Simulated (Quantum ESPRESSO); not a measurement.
# CuPt (R-3m) in Quantum ESPRESSO: single point with PBEsol

Aim: the single point of CuPt with PBEsol.

All numbers are computed with Quantum ESPRESSO 7.5; they aren't measurements. Logs are shortened: lines on timing, memory, paths and dates and some standing lists are left out, and cuts for length are marked.

### 1 Starting point

It takes space group R-3m (No. 166, trigonal). The conventional cell has a = 2.725 Å, b = 2.725 Å, c = 12.733 Å, α = 90.00°, β = 90.00°, γ = 120.00°. Pt (site symmetry -3m) has 6 Cu at 2.64 Å and 6 Pt at 2.72 Å as nearest neighbours. Around Cu (site symmetry -3m) lie 6 Pt at 2.64 Å and 6 Cu at 2.72 Å.

The cell comes from a database or a generator and needn't be the stable form of this composition.

### 2 Single point, PBEsol

Input file run.py:

```python
import numpy as np
from ase.calculators.espresso import Espresso, EspressoProfile
from ase.io import read

atoms = read('CuPt.cif')

input_data = {
    'control': {'calculation': 'scf', 'prefix': 'pwscf', 'outdir': './tmp', 'tprnfor': True, 'tstress': True, 'disk_io': 'nowf'},
    'system': {'ecutwfc': 56.0, 'ecutrho': 448.0, 'nbnd': 25, 'occupations': 'smearing', 'smearing': 'fd', 'degauss': 0.00367493},
    'electrons': {'conv_thr': 4e-10, 'electron_maxstep': 120, 'mixing_beta': 0.5},
}
pseudopotentials = {'Cu': 'cu_pbesol_v1.2.uspp.F.UPF', 'Pt': 'pt_pbesol_v1.4.uspp.F.UPF'}
profile = EspressoProfile(command='mpirun -n 2 pw.x -nk 2', pseudo_dir='pseudo')
dft = Espresso(profile=profile, input_data=input_data, pseudopotentials=pseudopotentials, kpts=(11, 11, 11), koffset=(0, 0, 0))
atoms.calc = dft

print(f'energy {atoms.get_potential_energy():.8f} eV')
print('forces (eV/A)')
print(np.round(atoms.get_forces(), 6))
print('stress (eV/A^3, Voigt)')
print(np.round(atoms.get_stress(), 8))
print(f'Fermi level {dft.get_fermi_level():.4f} eV')
```

Input file CuPt.cif:

```cif
data_CuPt
_cell_length_a 4.52657364
_cell_length_b 4.52657364
_cell_length_c 4.52657364
_cell_angle_alpha 35.02999647
_cell_angle_beta 35.02999647
_cell_angle_gamma 35.02999647
_space_group_name_H-M_alt 'P1'
_space_group_name_Hall 'P 1'
_space_group_IT_number 1
loop_
_space_group_symop_operation_xyz
'x,y,z'
loop_
_atom_site_label
_atom_site_type_symbol
_atom_site_symmetry_multiplicity
_atom_site_Wyckoff_symbol
_atom_site_fract_x
_atom_site_fract_y
_atom_site_fract_z
_atom_site_occupancy
Pt1 Pt 1 a 0.5000000000 0.5000000000 0.5000000000 1
Cu1 Cu 1 a 0.0000000000 0.0000000000 0.0000000000 1
```

Potentials or basis: GBRV 1.5 PBEsol.

The run is started by

```sh
OMP_NUM_THREADS=1 python run.py
```

Output:

```text
energy -8355.11827953 eV
forces (eV/A)
[[0. 0. 0.]
 [0. 0. 0.]]
stress (eV/A^3, Voigt)
[ 0.02515476  0.02808644  0.02828752 -0.00019924 -0.00063261 -0.00102742]
Fermi level 18.9158 eV
```

espresso.pwi:

```text
&CONTROL
   calculation      = 'scf'
   tstress          = .true.
   tprnfor          = .true.
   outdir           = './tmp'
   prefix           = 'pwscf'
   disk_io          = 'nowf'
   pseudo_dir       = 'pseudo'
/
&SYSTEM
   nbnd             = 25
   ecutwfc          = 56.0
   ecutrho          = 448.0
   occupations      = 'smearing'
   degauss          = 0.00367493
   smearing         = 'fd'
   ntyp             = 2
   nat              = 2
   ibrav            = 0
/
&ELECTRONS
   electron_maxstep = 120
   conv_thr         = 4e-10
   mixing_beta      = 0.5
/
&IONS
/
&CELL
/
&FCP
/
&RISM
/
ATOMIC_SPECIES
Pt 195.084 pt_pbesol_v1.4.uspp.F.UPF
Cu 63.546 cu_pbesol_v1.2.uspp.F.UPF

K_POINTS automatic
11 11 11  0 0 0

CELL_PARAMETERS angstrom
4.52657364000000 0.00000000000000 0.00000000000000
3.70659226435614 2.59827687211315 0.00000000000000
3.70659226435614 1.16975086700664 2.32007017421786

ATOMIC_POSITIONS angstrom
Pt 5.9698790844 1.8840138696 1.1600350871  
Cu 0.0000000000 0.0000000000 0.0000000000
```

espresso.pwo:

```text
This program is part of the open-source Quantum ESPRESSO suite
     for quantum simulation of materials; please cite
         "P. Giannozzi et al., J. Phys.:Condens. Matter 21 395502 (2009);
         "P. Giannozzi et al., J. Phys.:Condens. Matter 29 465901 (2017);
         "P. Giannozzi et al., J. Chem. Phys. 152 154105 (2020);
     in publications or presentations arising from this work. More details at

Warning: card &CELL ignored
Warning: card &FCP ignored
Warning: card &RISM ignored

     Message from routine setup:
     using ibrav=0 with symmetry is DISCOURAGED, use correct ibrav instead

     K-points division:     npool     =       2
     Subspace diagonalization in iterative solution of the eigenvalue problem:
     a serial algorithm will be used

     G-vector sticks info
     --------------------
     sticks:   dense  smooth     PW     G-vecs:    dense   smooth      PW
     Sum        1491     751    257                29431    10467    2075

     Using Slab Decomposition

     bravais-lattice index     =            0
     lattice parameter (alat)  =       8.5540  a.u.
     unit-cell volume          =     184.1420 (a.u.)^3
     number of atoms/cell      =            2
     number of atomic types    =            2
     number of electrons       =        35.00
     number of Kohn-Sham states=           25
     kinetic-energy cutoff     =      56.0000  Ry
     charge density cutoff     =     448.0000  Ry
     scf convergence threshold =      4.0E-10
     mixing beta               =       0.5000
     number of iterations used =            8  plain     mixing
     Exchange-correlation= SLA  PW   PSX  PSC
                           (   1   4  10   8   0   0   0)

     celldm(1)=   8.553984  celldm(2)=   0.000000  celldm(3)=   0.000000
     celldm(4)=   0.000000  celldm(5)=   0.000000  celldm(6)=   0.000000

     crystal axes: (cart. coord. in units of alat)
               a(1) = (   1.000000   0.000000   0.000000 )
               a(2) = (   0.818852   0.574005   0.000000 )
               a(3) = (   0.818852   0.258419   0.512544 )

     reciprocal axes: (cart. coord. in units 2 pi/alat)
               b(1) = (  1.000000 -1.426558 -0.878368 )
               b(2) = (  0.000000  1.742144 -0.878368 )
               b(3) = (  0.000000  0.000000  1.951050 )

     PseudoPot. # 1 for Pt read from file:
     pt_pbesol_v1.4.uspp.F.UPF
     Pseudo is Ultrasoft + core correction, Zval = 16.0
     Generated by new atomic code, or converted to UPF format
     Using radial grid of  985 points,  6 beta functions with:
                l(1) =   0
                l(2) =   0
                l(3) =   1
                l(4) =   1
                l(5) =   2
                l(6) =   2
     Q(r) pseudized with  8 coefficients,  rinner =    1.300   1.300   1.300
                                                       1.300   1.300

     PseudoPot. # 2 for Cu read from file:
     cu_pbesol_v1.2.uspp.F.UPF
     Pseudo is Ultrasoft + core correction, Zval = 19.0
     Generated by new atomic code, or converted to UPF format
     Using radial grid of  867 points,  6 beta functions with:
                l(1) =   0
                l(2) =   0
                l(3) =   1
                l(4) =   1
                l(5) =   2
                l(6) =   2
     Q(r) pseudized with  8 coefficients,  rinner =    1.150   1.150   1.150
                                                       1.150   1.150

     atomic species   valence    mass     pseudopotential
     Pt               16.00   195.08400     Pt( 1.00)
     Cu               19.00    63.54600     Cu( 1.00)

      2 Sym. Ops., with inversion, found

   Cartesian axes

     site n.     atom                  positions (alat units)
         1        Pt     tau(   1) = (   1.3188516   0.4162119   0.2562722  )
         2        Cu     tau(   2) = (   0.0000000   0.0000000   0.0000000  )

     number of k points=   666  Fermi-Dirac smearing, width (Ry)=  0.0037

     Number of k-points >= 100: set verbosity='high' to print them.

     Dense  grid:    29431 G-vectors     FFT dimensions: (  60,  60,  60)

     Smooth grid:    10467 G-vectors     FFT dimensions: (  45,  45,  45)

     Check: negative core charge=   -0.000001

     Initial potential from superposition of free atoms

     starting charge      33.5000, renormalised to      35.0000

     negative rho (up, down):  1.899E-01 0.000E+00
     Starting wfcs are   25 randomized atomic wfcs

     Self-consistent Calculation

     iteration #  1     ecut=    56.00 Ry     beta= 0.50
     Davidson diagonalization with overlap
     ethr =  1.00E-02,  avg # of iterations =  5.5

     negative rho (up, down):  1.714E-01 0.000E+00

     total energy              =    -612.59535668 Ry
     estimated scf accuracy    <       3.88869125 Ry

     iteration #  2     ecut=    56.00 Ry     beta= 0.50
     Davidson diagonalization with overlap
     ethr =  1.00E-02,  avg # of iterations =  2.0

     negative rho (up, down):  1.762E-01 0.000E+00

     total energy              =    -613.75246609 Ry
     estimated scf accuracy    <       1.75418324 Ry

     iteration #  3     ecut=    56.00 Ry     beta= 0.50
     Davidson diagonalization with overlap
     ethr =  5.01E-03,  avg # of iterations =  1.6

     negative rho (up, down):  1.752E-01 0.000E+00

     total energy              =    -614.03484362 Ry
     estimated scf accuracy    <       0.51999533 Ry

     iteration #  4     ecut=    56.00 Ry     beta= 0.50
     Davidson diagonalization with overlap
     ethr =  1.49E-03,  avg # of iterations =  1.1

     negative rho (up, down):  1.737E-01 0.000E+00

     total energy              =    -614.08578749 Ry
     estimated scf accuracy    <       0.00859751 Ry

     iteration #  5     ecut=    56.00 Ry     beta= 0.50
     Davidson diagonalization with overlap
     ethr =  2.46E-05,  avg # of iterations =  3.4

     negative rho (up, down):  1.735E-01 0.000E+00

     total energy              =    -614.08888414 Ry
     estimated scf accuracy    <       0.00623292 Ry

     iteration #  6     ecut=    56.00 Ry     beta= 0.50
     Davidson diagonalization with overlap
     ethr =  1.78E-05,  avg # of iterations =  1.8

     negative rho (up, down):  1.734E-01 0.000E+00

     total energy              =    -614.08987273 Ry
     estimated scf accuracy    <       0.00020705 Ry

     iteration #  7     ecut=    56.00 Ry     beta= 0.50
     Davidson diagonalization with overlap
     ethr =  5.92E-07,  avg # of iterations =  2.9

     negative rho (up, down):  1.733E-01 0.000E+00

     total energy              =    -614.08991501 Ry
     estimated scf accuracy    <       0.00001942 Ry

     iteration #  8     ecut=    56.00 Ry     beta= 0.50
     Davidson diagonalization with overlap
     ethr =  5.55E-08,  avg # of iterations =  2.9

     negative rho (up, down):  1.733E-01 0.000E+00

     total energy              =    -614.08992047 Ry
     estimated scf accuracy    <       0.00000015 Ry

     iteration #  9     ecut=    56.00 Ry     beta= 0.50
     Davidson diagonalization with overlap
     ethr =  4.27E-10,  avg # of iterations =  4.4

     negative rho (up, down):  1.733E-01 0.000E+00

     total energy              =    -614.08992065 Ry
     estimated scf accuracy    <       0.00000003 Ry

     iteration # 10     ecut=    56.00 Ry     beta= 0.50
     Davidson diagonalization with overlap
     ethr =  9.80E-11,  avg # of iterations =  2.1

     negative rho (up, down):  1.733E-01 0.000E+00

     total energy              =    -614.08992066 Ry
     estimated scf accuracy    <       0.00000002 Ry

     iteration # 11     ecut=    56.00 Ry     beta= 0.50
     Davidson diagonalization with overlap
     ethr =  5.78E-11,  avg # of iterations =  1.1

     negative rho (up, down):  1.733E-01 0.000E+00

     End of self-consistent calculation

     Number of k-points >= 100: set verbosity='high' to print the bands.

     the Fermi energy is    18.9158 ev

!    total energy              =    -614.08992066 Ry
     estimated scf accuracy    <          3.5E-10 Ry
     smearing contrib. (-TS)   =      -0.00069612 Ry
     internal energy E=F+TS    =    -614.08922453 Ry

     The total energy is F=E-TS. E is the sum of the following terms:
     one-electron contribution =    -304.91665806 Ry
     hartree contribution      =     178.77912759 Ry
     xc contribution           =     -95.09335708 Ry
     ewald contribution        =    -392.85833700 Ry

     convergence has been achieved in  11 iterations

     negative rho (up, down):  1.733E-01 0.000E+00

     Forces acting on atoms (cartesian axes, Ry/au):

     atom    1 type  1   force =     0.00000000    0.00000000    0.00000000
     atom    2 type  2   force =     0.00000000    0.00000000    0.00000000

     Total force =     0.000000     Total SCF correction =     0.000000

     Computing stress (Cartesian axis) and pressure

     negative rho (up, down):  1.733E-01 0.000E+00
          total   stress  (Ry/bohr**3)                   (kbar)     P=      -43.54
  -0.00027397   0.00001119   0.00000689          -40.30        1.65        1.01
   0.00001119  -0.00030590   0.00000217            1.65      -45.00        0.32
   0.00000689   0.00000217  -0.00030809            1.01        0.32      -45.32

=------------------------------------------------------------------------------=
   JOB DONE.
=------------------------------------------------------------------------------=
```

It took 7.6 min on 2 MPI ranks of Arm Neoverse V2, shared host; peak memory 0.54 GiB.

Results:

| Property | Result |
| --- | --- |
| Free energy | -8355.1190 eV |
| Pressure | -4.4 GPa |
| Band gap on the k mesh | none (metal or under the smearing width) |

Stress tensor (GPa, compression positive):
```
-4.03  0.16  0.10
 0.16 -4.50  0.03
 0.10  0.03 -4.53
```

Levels at points of the mesh, in eV from the Fermi level:
```tsv
k point	band 15	band 16	band 17	band 18	band 19	band 20	band 21	band 22
(0.00, 0.00, 0.00)	-1.62	-1.62	-0.22	-0.22	-0.04	5.99	15.45	18.58
```

The run has no spin-orbit coupling, so splittings on Pt are missing.
